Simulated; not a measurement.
A 9-atom cell of SiO2 started from a crystallographic database at its r2SCAN geometry, run at 2 levels of theory. No spin polarisation and no zero-point or thermal motion.

The r2SCAN input:
```yaml
crystal:
  lattice:
    - [4.9196215808, 0.0, 0.0]
    - [-2.4598107904, 4.260517266, 0.0]
    - [0.0, 0.0, 5.4150254803]
  atoms:
    - { symbol: Si, position: [0.5311168, 0.0, 0.3333333333] }
    - { symbol: Si, position: [0.0, 0.5311168, 0.6666666667] }
    - { symbol: Si, position: [0.4688832, 0.4688832, 0.0] }
    - { symbol: O, position: [0.1439550521, 0.4131156614, 0.8822306766] }
    - { symbol: O, position: [0.5868843386, 0.7308393906, 0.21556401] }
    - { symbol: O, position: [0.2691606094, 0.8560449479, 0.5488973433] }
    - { symbol: O, position: [0.4131156614, 0.1439550521, 0.1177693234] }
    - { symbol: O, position: [0.7308393906, 0.5868843386, 0.78443599] }
    - { symbol: O, position: [0.8560449479, 0.2691606094, 0.4511026567] }
kpoints:
  mp_grid: { grid: [6, 6, 6] }
  band_path:
    path:
      - [0.0, 0.0, 0.0]
      - [0.5, 0.0, 0.0]
      - [0.3333333333, 0.3333333333, 0.0]
      - [0.0, 0.0, 0.5]
      - [0.5, 0.0, 0.5]
      - [0.3333333333, 0.3333333333, 0.5]
      - [0.0, 0.0, 0.05]
    npoints: 1
hamiltonian:
  xc: r2scan
scf:
  occupations: { method: fixed }
  n_extra_bands: 6
output:
  forces: true
  stress: true
  eigenvalues: true
```

Main results, then, where recorded, the levels near the gap in eV from the Fermi energy (columns number the bands from 0), one row a point of the path (Γ, M, K, A, L, H, Γ–A (0.10)):
```
Crystal: 9 atoms, lattice volume = 113.500 Å³
Symmetry: 6 space group operations
Space group: P3121 (ITA 152)
```
```
Basis set: ecut = 500 eV, 2869 PW (Γ)
k-points: 34 of 216 (time reversal used)
SCF 1 converged in 7 iterations: F = -5340.290161 eV  dr2 = 4.39e-8
Free energy (F): -5340.290161 eV
Fermi energy:    2.048387 eV
--- Forces (eV/Å), atoms counted from 1 ---
  atom   1  Si    -0.00338      0.00000      0.00000
  atom   2  Si      0.00169    -0.00293      0.00000
  atom   3  Si      0.00169      0.00293      0.00000
  atom   4  O     -0.00350      0.00014    -0.00249
  atom   5  O       0.00163    -0.00310    -0.00249
  atom   6  O       0.00187      0.00296    -0.00249
  atom   7  O       0.00187    -0.00296      0.00249
  atom   8  O     -0.00350    -0.00014      0.00249
  atom   9  O       0.00163      0.00310      0.00249
--- Stress (GPa, compression-positive) ---
        0.033713       0.000000       0.000000
        0.000000       0.033713       0.000000
        0.000000       0.000000       0.028508
  P = ⅓ Tr σ = 0.0320 GPa (0.320 kbar)
```
```tsv
band_21	band_22	band_23	band_24	band_25	band_26
-0.718	-0.304	-0.304	6.601	10.087	10.087
-0.778	-0.273	-0.039	8.974	9.703	10.501
-0.440	-0.440	0.000	9.642	9.642	10.169
-0.233	-0.233	-0.089	8.606	8.606	9.761
-0.854	-0.603	-0.188	9.788	10.215	10.343
-0.766	-0.582	-0.582	9.930	10.516	10.516
-0.712	-0.331	-0.259	6.627	10.053	10.110
```

The r2SCAN gap is indirect, 6.60 eV (K to Γ), below the direct gap of 6.89 eV at Γ–A (0.10 of the way from Γ).

**Question.** Another run on the same cell gave
```
Basis set: ecut = 420 eV, 2209 PW (Γ)
k-points: 24 of 144 (time reversal used)
SCF 1 stopped early in 2 iterations: F = -5322.153755 eV  dr2 = 6.84e-5
SCF 2 stopped early in 6 iterations: F = -5324.302138 eV  dr2 = 2.33e-6
hybrid outer 1: dexx = +2.160e-2 eV, tail = 3.50e-5 eV
SCF 3 converged in 4 iterations: F = -5324.302308 eV  dr2 = 1.00e-8
hybrid outer 2: dexx = +6.708e-7 eV, tail = 2.98e-8 eV, Δε = 1.11e-3 eV, ΔF = 3.62e-3 eV/Å
Free energy (F): -5324.302308 eV
Fermi energy:    0.767775 eV
--- Forces (eV/Å), atoms counted from 1 ---
  atom   1  Si    -0.01224      0.00000      0.00000
  atom   2  Si      0.00612    -0.01060      0.00000
  atom   3  Si      0.00612      0.01060      0.00000
  atom   4  O       0.03691      0.05537    -0.04495
  atom   5  O     -0.06641      0.00428    -0.04495
  atom   6  O       0.02950    -0.05965    -0.04495
  atom   7  O       0.02950      0.05965      0.04495
  atom   8  O       0.03691    -0.05537      0.04495
  atom   9  O     -0.06641    -0.00428      0.04495
--- Stress (GPa, compression-positive) ---
        0.054108       0.000000       0.000000
        0.000000       0.054108       0.000000
        0.000000       0.000000       0.009931
  P = ⅓ Tr σ = 0.0394 GPa (0.394 kbar)
```
```tsv
band_21	band_22	band_23	band_24	band_25	band_26
-0.759	-0.320	-0.320	8.549	12.016	12.016
-0.815	-0.286	-0.044	10.960	11.691	12.428
-0.462	-0.462	0.000	11.633	11.633	12.134
-0.248	-0.248	-0.098	10.591	10.591	11.695
-0.894	-0.627	-0.196	11.739	12.193	12.350
-0.794	-0.611	-0.611	11.876	12.479	12.479
-0.752	-0.350	-0.272	8.576	11.968	12.053
```
Which level of theory and mesh gave it?

**Answer.** It is PBE0, judged by the exchange loop and the size of the gap (a near hybrid could fit too), on 6×6×4; the blocks that differ from the first input, but for the band path:
```yaml
kpoints:
  mp_grid: { grid: [6, 6, 4] }
hamiltonian:
  xc: pbe0
```
PBE0 gives an indirect gap of 8.55 eV, from K to Γ; the least direct gap is 8.85 eV at Γ–A (0.10 of the way from Γ). The mean stress, 0.0 GPa, is small, and the program warns that its thresholds are loose for a hybrid's stress.

Small level splittings and stresses of the hybrids carry the error of their coarser meshes.

Totals of different functionals can't be compared.

The meshes of the hybrids are coarse, so their gaps aren't converged to the digits shown.

Wall-clock times with 9 atoms in the input: PBE band structure, 10 s on 2 threads; r2SCAN single point, 12 s on 2 threads; PBE relaxation, 31 s on 2 threads; r2SCAN relaxation, 49 s on 2 threads; PBE0 single point, 97 s on one NVIDIA H100 GPU, with 2 threads. They ran on 2 threads of AMD EPYC 7R13 (Zen 3), plus one NVIDIA H100 GPU for one of the runs. This isn't a like-for-like benchmark. The hosts were shared, so the times are rough. The program was a development build.
